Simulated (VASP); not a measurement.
# NiSe (Sederholmite) (P6_3/mmc) in VASP: a series of runs

Runs on NiSe (Sederholmite). Level: PBE. Tasks: single point.

Program: VASP 6.6.1. These are calculated values, not measurements. Logs are shortened: lines on timing, memory, paths and dates and some standing lists are left out, and cuts for length are marked.

### Step 1. The crystal as given

Symmetry: P6_3/mmc, No. 194, hexagonal system. Conventional cell: a = 3.661 Å, b = 3.661 Å, c = 5.356 Å, α = 90.00°, β = 90.00°, γ = 120.00°. Around Se (site symmetry -6m2) lie 6 Ni at 2.50 Å. Ni (site symmetry -3m) has 6 Se at 2.50 Å and 2 Ni at 2.68 Å as nearest neighbours.

### Step 2. Single point, PBE, collinear spin, ferromagnetic start

File INCAR:

```
SYSTEM = NiSe
PREC = Accurate ; ENCUT = 520
EDIFF = 1E-6 ; ISMEAR = -1
SIGMA = 0.05 ; LREAL = .FALSE.
LASPH = .TRUE. ; NELM = 100
ALGO = Normal ; ISIF = 2
LWAVE = .FALSE. ; LCHARG = .FALSE.
ISPIN = 2 ; MAGMOM = 0 0 2.5 2.5
LORBIT = 11 ; LMAXMIX = 4
GGA = PE ; NBANDS = 28
```

File KPOINTS:

```
Automatic mesh
0
G
  8 8 5
  0 0 0
```

File POSCAR:

```
NiSe
1.0
    3.6613000000      0.0000000000      0.0000000000
   -1.8306500000      3.1707788109      0.0000000000
    0.0000000000      0.0000000000      5.3562000000
Se Ni
2 2
Direct
    0.6666666667      0.3333333333      0.7500000000
    0.3333333333      0.6666666667      0.2500000000
    0.0000000000      0.0000000000      0.5000000000
    0.0000000000      0.0000000000      0.0000000000
```

Potentials or basis: VASP PAW PBE potentials, release 64 (Se, Ni).

On the command line:

```bash
cat potpaw_PBE.64/Se/POTCAR potpaw_PBE.64/Ni/POTCAR > POTCAR
mpirun -np 1 vasp_std > vasp.out
```

OUTCAR:

```text
SYSTEM = NiSe
   PREC = Accurate
   ENCUT = 520
   EDIFF = 1E-6
   ISMEAR = -1
   LREAL = .FALSE.
   LASPH = .TRUE.
   NELM = 100
   ISIF = 2
   ISPIN = 2
   LORBIT = 11
   GGA = PE

 ion  position               nearest neighbor table
   1  0.667  0.333  0.750-   3 2.50   4 2.50   3 2.50   4 2.50   3 2.50   4 2.50
   2  0.333  0.667  0.250-   3 2.50   4 2.50   3 2.50   4 2.50   3 2.50   4 2.50
   3  0.000  0.000  0.500-   1 2.50   2 2.50   1 2.50   2 2.50   1 2.50   2 2.50   4 2.68   4 2.68

   4  0.000  0.000  0.000-   1 2.50   2 2.50   1 2.50   2 2.50   1 2.50   2 2.50   3 2.68   3 2.68

  LATTYP: Found a hexagonal cell.
 ALAT       =     3.6613000000
 C/A-ratio  =     1.4629230055

  Lattice vectors:

 A1 = (   3.6613000000,   0.0000000000,   0.0000000000)
 A2 = (  -1.8306500000,   3.1707788109,   0.0000000000)
 A3 = (   0.0000000000,   0.0000000000,   5.3562000000)

Analysis of symmetry for initial positions (statically):
=====================================================================
 Subroutine PRICEL returns:
 Original cell was already a primitive cell.

 Routine SETGRP: Setting up the symmetry group for a
 hexagonal supercell.

 Subroutine GETGRP returns: Found 24 space group operations
 (whereof 12 operations were pure point group operations)
 out of a pool of 24 trial point group operations.

The static configuration has the point symmetry D_3d.
 The point group associated with its full space group is D_6h.

Analysis of symmetry for dynamics (positions and initial velocities):
=====================================================================
 Subroutine PRICEL returns:
 Original cell was already a primitive cell.

 Routine SETGRP: Setting up the symmetry group for a
 hexagonal supercell.

 Subroutine GETGRP returns: Found 24 space group operations
 (whereof 12 operations were pure point group operations)
 out of a pool of 24 trial point group operations.

The dynamic configuration has the point symmetry D_3d.
 The point group associated with its full space group is D_6h.

Analysis of structural, dynamic, and magnetic symmetry:
=====================================================================
 Subroutine PRICEL returns:
 Original cell was already a primitive cell.

 Routine SETGRP: Setting up the symmetry group for a
 hexagonal supercell.

 Subroutine GETGRP returns: Found 24 space group operations
 (whereof 12 operations were pure point group operations)
 out of a pool of 24 trial point group operations.

The overall configuration has the point symmetry D_3d.
 The point group associated with its full space group is D_6h.

 Subroutine INISYM returns: Found 24 space group operations
 (whereof 12 operations are pure point group operations),
 and found     1 'primitive' translations

----------------------------------------------------------------------------------------

                                     Primitive cell

  volume of cell :      62.1810

  direct lattice vectors                    reciprocal lattice vectors
     3.661300000  0.000000000  0.000000000     0.273127031  0.157689965  0.000000000
    -1.830650000  3.170778811  0.000000000     0.000000000  0.315379930  0.000000000
     0.000000000  0.000000000  5.356200000     0.000000000  0.000000000  0.186699526

  length of vectors
     3.661300000  3.661300000  5.356200000     0.315379930  0.315379930  0.186699526

  position of ions in fractional coordinates (direct lattice)
     0.666666667  0.333333333  0.750000000
     0.333333333  0.666666667  0.250000000
     0.000000000  0.000000000  0.500000000
     0.000000000  0.000000000  0.000000000

  ion indices of the primitive-cell ions
   primitive index   ion index
                 1           1
                 2           2
                 3           3
                 4           4

----------------------------------------------------------------------------------------

 KPOINTS: Automatic mesh

Automatic generation of k-mesh.
 Grid dimensions read from file:
 generate k-points for:    8    8    5

 Generating k-lattice:

  Cartesian coordinates                     Fractional coordinates (reciprocal lattice)
     0.034140879  0.019711246  0.000000000     0.125000000 -0.000000000  0.000000000
     0.000000000  0.039422491  0.000000000     0.000000000  0.125000000  0.000000000
     0.000000000  0.000000000  0.037339905     0.000000000  0.000000000  0.200000000

  Length of vectors
     0.039422491  0.039422491  0.037339905

  Shift w.r.t. Gamma in fractional coordinates (k-lattice)
     0.000000000  0.000000000  0.000000000

 Subroutine IBZKPT returns following result:
 ===========================================

 Found     30 irreducible k-points:

 Following reciprocal coordinates:
            Coordinates               Weight
  0.000000  0.000000  0.000000      1.000000
  0.125000 -0.000000  0.000000      6.000000
  0.250000 -0.000000  0.000000      6.000000
  0.375000 -0.000000  0.000000      6.000000
  0.500000 -0.000000  0.000000      3.000000
  0.125000  0.125000  0.000000      6.000000
[... 16 lines left out ...]
  0.250000 -0.000000  0.400000     12.000000
  0.375000 -0.000000  0.400000     12.000000
 [... further k-points ...]
   k-points           NKPTS =     30   k-points in BZ     NKDIM =     30   number of bands    NBANDS=     28
   number of dos      NEDOS =    301   number of ions     NIONS =      4
   total plane-waves  NPLWV =  31360
   dimension x,y,z NGX =    28 NGY =   28 NGZ =   40
   dimension x,y,z NGXF=    56 NGYF=   56 NGZF=   80
   ions per type =               2   2
   NGX,Y,Z   is equivalent  to a cutoff of  12.71, 12.71, 12.42 a.u.
   NGXF,Y,Z  is equivalent  to a cutoff of  25.43, 25.43, 24.83 a.u.
 SYSTEM =  NiSe
   PREC   = accura    normal or accurate (medium, high low for compatibility)
   ISTART =      0    job   : 0-new  1-cont  2-samecut
   ICHARG =      2    charge: 1-file 2-atom 10-const
   ISPIN  =      2    spin polarized calculation?
   LNONCOLLINEAR =      F non collinear calculations
   LSORBIT =      F    spin-orbit coupling
   LASPH  =      T    aspherical Exc in radial PAW
   ENCUT  =  520.0 eV  38.22 Ry    6.18 a.u.   6.81  6.81  9.96*2*pi/ulx,y,z
   NELM   =    100;   NELMIN=  2; NELMDL= -5     # of ELM steps
   EDIFF  = 0.1E-05   stopping-criterion for ELM
   LREAL  =      F    real-space projection
   EDIFFG = 0.1E-04   stopping-criterion for IOM
   NSW    =      0    number of steps for IOM
   IBRION =     -1    ionic relax: 0-MD 1-quasi-New 2-CG
   NFREE  =      0    steps in history (QN), initial steepest desc. (CG)
   ISIF   =      2    stress and relaxation
   ISYM   =      2    0-nonsym 1-usesym 2-fastsym
   POTIM  = 0.5000    time-step for ionic-motion
   TEBEG  =    0.0;   TEEND  =   0.0 temperature during run
   PSTRESS=    0.0 pullay stress
   NELECT =      32.0000    total number of electrons
   NUPDOWN=      -1.0000    fix difference up-down
   EMIN   =  10.00;   EMAX   =-10.00  energy-range for DOS
   EFERMI =   0.00;   METHOD = LEGACY
   ISMEAR =    -1;   SIGMA  =   0.05  broadening in eV -4-tet -1-fermi 0-gaus
   EFERMI_NEDOS =   21; number of points for ismear=-14 and -15
   IALGO  =     38    algorithm
   IMIX   =      4    mixing-type and parameters
     AMIX     =   0.40;   BMIX     =  1.00
     AMIX_MAG =   1.60;   BMIX_MAG =  1.00
  volume/ion in A,a.u.               =      15.55       104.90
  Fermi-wavevector in a.u.,A,eV,Ry     =   1.311914  2.479159 23.417248  1.721119
  Thomas-Fermi vector in A             =   2.442343
   LORBIT       =     11    0 simple, 1 ext, 2 COOP (PROOUT), +10 PAW based schemes
   GGA     = PE    functional components
   LHFCALC =     F    Hartree Fock is set to
   AEXX    =    0.0000 exact exchange contribution
   IVDW    =     0    specifies the selected vdW correction
   LEPSILON=     F    determine dielectric tensor
   LRPA    =     F    only Hartree local field effects (RPA)
 spin polarized calculation
  energy-cutoff  :      520.00
  volume of cell :       62.18
 maximum number of plane-waves:      1693
 NGX is ok and might be reduce to    28
   NGX = 13   NGY = 13   NGZ = 19

 number of electron      32.0000001 magnetization      -0.0039631

 number of electron      32.0000001 magnetization       0.0024620

 Free energy of the ion-electron system (eV)
  ---------------------------------------------------
  ext. energy  EPLUGINS =         0.00000000
  ---------------------------------------------------
  free energy    TOTEN  =       -18.92207006 eV

  energy without entropy =      -18.90234316  energy(sigma->0) =      -18.91220661

 E-fermi :   7.2995     XC(G=0): -11.4151

 val. band max:        7.2957769380   @ k =   0.2500   0.2500   0.2000
 cond. band min:       7.3633419901   @ k =   0.3750   0.2500   0.2000
 fundamental gap:      0.0675650521
 Fermi energy:         7.2994599714

 spin component 1

 k-point     1 :       0.0000    0.0000    0.0000
  band No.  band energies     occupation
      1      -8.2887      1.00000
      2      -6.0367      1.00000
      3       0.1008      1.00000
      4       2.8690      1.00000
      5       2.8690      1.00000
      6       4.4195      1.00000
[... 20 lines left out ...]
     27      17.9776      0.00000
[... 691 lines left out ...]
      6       3.4846      1.00000
[... 20 lines left out ...]
     27      18.9163      0.00000
     28      20.4461      0.00000

 [... further k-points ...]

 spin component 2

 k-point     1 :       0.0000    0.0000    0.0000
  band No.  band energies     occupation
      1      -8.2885      1.00000
      2      -6.0365      1.00000
      3       0.1010      1.00000
      4       2.8696      1.00000
      5       2.8696      1.00000
      6       4.4202      1.00000
[... 20 lines left out ...]
     27      17.9779      0.00000
[... 691 lines left out ...]
      6       3.4851      1.00000
[... 20 lines left out ...]
     27      18.9164      0.00000
     28      20.4458      0.00000

 [... further k-points ...]
[... 5 lines left out ...]
  --------------------------------------------------------------------------------------
  -------------------------------------------------------------------------------------
  Total        0.3531066      0.3531066     -0.7085722      0.0000000      0.0000000      0.0000000
  in kB        9.0982604      9.0982604    -18.2573028      0.0000000      0.0000000      0.0000000
  external PRESSURE =      -0.0202606 kB  Pullay stress =       0.0000000 kB

 VOLUME and BASIS-vectors are now :
 -----------------------------------------------------------------------------
  energy-cutoff  :      520.00
  volume of cell :       62.18
      direct lattice vectors                 reciprocal lattice vectors
     3.661300000  0.000000000  0.000000000     0.273127031  0.157689965  0.000000000
    -1.830650000  3.170778811  0.000000000     0.000000000  0.315379930  0.000000000
     0.000000000  0.000000000  5.356200000     0.000000000  0.000000000  0.186699526

 POSITION                                       TOTAL-FORCE (eV/Angst)
 -----------------------------------------------------------------------------------
      1.83065      1.05693      4.01715         0.000000      0.000000      0.000000
     -0.00000      2.11385      1.33905        -0.000000     -0.000000      0.000000
      0.00000      0.00000      2.67810        -0.000000      0.000000      0.000000
      0.00000      0.00000      0.00000        -0.000000      0.000000      0.000000
 -----------------------------------------------------------------------------------
    total drift:                                0.000000     -0.000000      0.000000

  FREE ENERGIE OF THE ION-ELECTRON SYSTEM (eV)
  ---------------------------------------------------
  free  energy   TOTEN  =       -18.9220700564 eV

  energy  without entropy=      -18.9023431570  energy(sigma->0) =      -18.91220661

 total charge

# of ion       s       p       d       tot
------------------------------------------
    1        1.478   2.247   0.076   3.802
    2        1.478   2.247   0.076   3.802
    3        0.381   0.409   8.431   9.222
    4        0.381   0.409   8.431   9.222
--------------------------------------------------
tot          3.719   5.314  17.015  26.048

 magnetization (x)

# of ion       s       p       d       tot
------------------------------------------
    1        0.000   0.000  -0.000   0.000
    2        0.000   0.000  -0.000   0.000
    3        0.000   0.000   0.000   0.000
    4        0.000   0.000   0.000   0.000
--------------------------------------------------
tot          0.000   0.000   0.001   0.001
```

It took 2.2 min on 1 thread of Intel Xeon Platinum 8259CL at 2.50GHz (Skylake/Cascade Lake), shared host; peak memory 0.24 GiB.

Results:

```yaml
Free_energy: -18.9221 eV
Pressure: 0.0 GPa
Band_gap_on_the_k_mesh: none (metal or under the smearing width)
Net_moment: 0.00 μB per cell
Valence_electrons_inside_the_program's_atomic_spheres: Se 3.80; Ni 9.22
```

Caveat: the starting moments collapsed, and a magnetic state may lie lower.

(Continued in part 2 of 2.)
